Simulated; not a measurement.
Theory: DFT PBE, scalar-relativistic, plane waves, PAW. Settings: cutoff 420 eV, Γ-centred meshes spaced at most about 0.3 Å⁻¹ (2π included), Gaussian smearing. No spin polarisation.

Each guess is relaxed in cell and atoms at zero pressure, on a coarse mesh first where it starts far from rest and then on a converged one. The steps can't lower the symmetry of the start, but it can rise. Energies are static (0 K, no zero-point motion).

Two unrelaxed guesses for KI:

A.

```
K I
1.0
     7.19132    0.00000    0.00000
     0.00000    7.19132    0.00000
     0.00000    0.00000   10.17007
K I
2 2
Direct
  0.50000 0.00000 0.75000
  0.00000 0.50000 0.25000
  0.00000 0.00000 0.00000
  0.50000 0.50000 0.00000
```

B.

```
K I
1.0
     6.07963    0.00000    0.00000
     0.00000    6.07963    0.00000
     0.00000    0.00000    8.59790
K I
2 2
Direct
  0.00000 0.00000 0.00000
  0.50000 0.50000 0.00000
  0.50000 0.00000 0.75000
  0.00000 0.50000 0.25000
```

Question: Which guess leads to the lower structure, and by how much?

Answer: B ends lower, by 67 meV/atom. A: P4/nmm at 131.5 Å³/atom → P4/nmm at 110.0 Å³/atom; B: P4/nmm at 79.4 Å³/atom → Pm-3m (caesium chloride type) at 40.9 Å³/atom. Counting I atoms around K (those within 1.25 times the shortest such distance or 1.15 times the sum of covalent radii), the end of A has K 4 and the end of B has K 8. End of A. Conventional cell: a = 6.934 Å, c = 9.149 Å. Around K lie 4 I at 3.47 Å; I has 4 K at 3.47 Å. End of B. Conventional cell: a = 4.340 Å. Around K lie 8 I at 3.76 Å and 6 K at 4.34 Å; I has 8 K at 3.76 Å and 6 I at 4.34 Å.

Ends held by symmetry can be saddle points. Neither end is the lowest form computed: that has the rock salt type, space group Fm-3m (No. 225), is reached from a cell as deposited in COD and lies 70 meV/atom below the better end. No dispersion correction is applied, so the spacing and binding between layers, chains or molecules are poorly described (P4/nmm), and this can change margins and order among such cells. Spin–orbit coupling, which can matter for I, is left out. Some types were kept out of the candidates beforehand, so the set may lack a known form.
